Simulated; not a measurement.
A plane-wave DFT run (scalar-relativistic PAW potentials unless the input names others): input and command.

```yaml
crystal:
  lattice:
    - [4.1038691174, 0.0, 0.0]
    - [0.0, 4.1038691174, 0.0]
    - [0.0, 0.0, 8.8001200638]
  atoms:
    - { symbol: Zr, position: [0.5, 0.0, 0.2643106242] }
    - { symbol: Zr, position: [0.0, 0.5, 0.7356893758] }
    - { symbol: Sn, position: [0.0, 0.0, 0.0] }
    - { symbol: Sn, position: [0.5, 0.5, 0.0] }
    - { symbol: Te, position: [0.5, 0.0, 0.6189642871] }
    - { symbol: Te, position: [0.0, 0.5, 0.3810357129] }
basis:
  ecutwfc: 30
kpoints:
  mp_grid: { grid: [10, 10, 4] }
hamiltonian:
  xc: pbesol
scf:
  occupations: { method: gaussian, width: 0.1 }
  max_iter: 75
output:
  forces: true
  eigenvalues: true
  stress: true
```

```bash
dft run input.yaml --threads 1 --pin off --max-ram 2560MiB --backend cpu --events-out ev --progress --plain --runs-dir out
```

Abridged log:
```
Basis set: ecut = 30 eV, 55 PW (Γ), exchange–correlation on 16×16×32 points (8 copies of the dense FFT grid, shifted against one another)
Bands: 48, of which v1, the nominal top of the filled ones, is band 42 counted from 1 (41 counted from 0)
Symmetry: 16 space group operations
k-points: 63 of 400
SCF iter   1: F=—  HF=-32075.399311 eV  |F-HF|=—  |Δ(HF+E_count)|=         —  Δρ=1.26e0  dr2=2.77e3  ethr=1.77e-3  ⟨swp⟩=1.0  Hψ=3485  notcnv=0
SCF iter   2: F=—  HF=-30263.809159 eV  |F-HF|=—  |Δ(HF+E_count)|=    1.81e3  Δρ=2.33e-1  dr2=1.85e2  ethr=1.77e-3  ⟨swp⟩=1.9  Hψ=6589  notcnv=0  defer=10
SCF iter   3: F=—  HF=-30174.304897 eV  |F-HF|=—  |Δ(HF+E_count)|=    8.95e1  Δρ=5.43e-2  dr2=8.38e0  ethr=1.77e-3  ⟨swp⟩=1.5  Hψ=4279  notcnv=0  defer=4
SCF iter   4: F=—  HF=-30168.991881 eV  |F-HF|=—  |Δ(HF+E_count)|=    5.31e0  Δρ=1.36e-2  dr2=9.83e-1  ethr=1.77e-3  ⟨swp⟩=1.3  Hψ=3869  notcnv=0  defer=4
SCF iter   5: F=—  HF=-30168.519782 eV  |F-HF|=—  |Δ(HF+E_count)|=   4.72e-1  Δρ=3.90e-3  dr2=9.40e-2  ethr=1.17e-3  ⟨swp⟩=1.6  Hψ=3438  notcnv=0  defer=5
SCF iter   6: F=—  HF=-30168.469414 eV  |F-HF|=—  |Δ(HF+E_count)|=   5.04e-2  Δρ=7.95e-4  dr2=7.68e-3  ethr=1.12e-4  ⟨swp⟩=1.3  Hψ=3296  notcnv=0  defer=4
SCF iter   7: F=—  HF=-30168.466918 eV  |F-HF|=—  |Δ(HF+E_count)|=   2.50e-3  Δρ=1.52e-4  dr2=1.16e-4  ethr=9.15e-6  ⟨swp⟩=1.9  Hψ=3411  notcnv=0  defer=4
SCF iter   8: F=—  HF=-30168.466870 eV  |F-HF|=—  |Δ(HF+E_count)|=   4.79e-5  Δρ=1.99e-5  dr2=1.55e-6  ethr=1.38e-7  ⟨swp⟩=1.9  Hψ=3792  notcnv=0  defer=4
   ...
SCF iter  10: F=—  HF=-30151.521590 eV  |F-HF|=—  |Δ(HF+E_count)|=   6.27e-6  Δρ=4.47e-4  dr2=1.25e-3  ethr=1.84e-9  ⟨swp⟩=1.0  Hψ=2984  notcnv=0
SCF iter  11: F=—  HF=-30151.521383 eV  |F-HF|=—  |Δ(HF+E_count)|=   2.07e-4  Δρ=2.47e-4  dr2=3.74e-4  ethr=1.84e-9  ⟨swp⟩=2.9  Hψ=6010  notcnv=0
SCF iter  12: F=—  HF=-30151.521416 eV  |F-HF|=—  |Δ(HF+E_count)|=   3.35e-5  Δρ=2.88e-4  dr2=5.20e-4  ethr=1.84e-9  ⟨swp⟩=2.0  Hψ=4661  notcnv=0
SCF iter  13: F=—  HF=-30151.521345 eV  |F-HF|=—  |Δ(HF+E_count)|=   7.12e-5  Δρ=1.89e-4  dr2=2.22e-4  ethr=1.84e-9  ⟨swp⟩=2.8  Hψ=5378  notcnv=0
SCF iter  14: F=—  HF=-30151.521313 eV  |F-HF|=—  |Δ(HF+E_count)|=   3.24e-5  Δρ=1.18e-4  dr2=8.67e-5  ethr=1.84e-9  ⟨swp⟩=2.4  Hψ=5222  notcnv=0
SCF iter  15: F=—  HF=-30151.521302 eV  |F-HF|=—  |Δ(HF+E_count)|=   1.12e-5  Δρ=8.01e-5  dr2=3.98e-5  ethr=1.84e-9  ⟨swp⟩=2.0  Hψ=4502  notcnv=0
SCF iter  16: F=—  HF=-30151.521296 eV  |F-HF|=—  |Δ(HF+E_count)|=   5.71e-6  Δρ=5.05e-5  dr2=1.59e-5  ethr=1.84e-9  ⟨swp⟩=2.0  Hψ=4214  notcnv=0
SCF iter  17: F=-30151.521292 eV  HF=-30151.521292 eV  |F-HF|=1.67e-9  |Δ(HF+E_count)|=   3.78e-6  Δρ=1.08e-6  dr2=2.20e-9  ethr=1.19e-10  ⟨swp⟩=2.6  Hψ=10865  notcnv=0
SCF 1 converged in 17 iterations: F = -30151.521292 eV  dr2 = 2.20e-9
SCF converged after 17 iterations
Free energy (F): -30151.521292 eV
Harris-Foulkes:  -30151.521292 eV  (|F-HF|=1.67e-9)
Internal energy: -30151.509899 eV  (E = F + TS)
E sigma→0 (E₀):  -30151.515596 eV
Entropy (-TS):   -0.011393 eV (-1.899 meV/atom)
Fermi energy:    28.079043 eV
--- Forces (eV/Å), atoms counted from 1 ---
  atom   1  Zr     0.00000000     0.00000000     0.14521777
  atom   2  Zr     0.00000000     0.00000000    -0.14521777
  atom   3  Sn     0.00000000     0.00000000     0.00000000
  atom   4  Sn     0.00000000     0.00000000     0.00000000
  atom   5  Te     0.00000000     0.00000000    -7.82450682
  atom   6  Te     0.00000000     0.00000000     7.82450682
--- Stress (GPa, compression-positive) ---
    -1663.485353       0.000000       0.000000
        0.000000   -1663.485353       0.000000
        0.000000       0.000000   -1767.304491
  P = ⅓ Tr σ = -1698.0917 GPa (-16980.917 kbar)
```

Question: What is wrong with this input?

Answer: The fault is a cutoff far too low (basis.ecutwfc: 420 → 30, the first being the value of the sound run). Setting it back cures it. The log, from which this was withheld above, says: «Warning: basis.ecutwfc = 30 eV is below the records' recommended 420 eV, and the density's cutoff is lower with it unless basis.ecutrho_ratio is high enough to keep the records' density cutoff: compare with a run at a higher cutoff» The run converged all the same, with an energy at zero smearing 635.5 eV/atom above the reference's, pressure -1698.09 GPa, largest force 7.825 eV/Å, no gap on the mesh, so convergence alone doesn't show that an input is right. A reference run from the same start on usual settings converged with pressure -3.68 GPa, largest force 0.023 eV/Å, no gap on the mesh.

The run took 1.9 s on 1 thread of Intel(R) Xeon(R) 6975P-C (Granite Rapids), on a shared host, peak memory 0.39 GiB.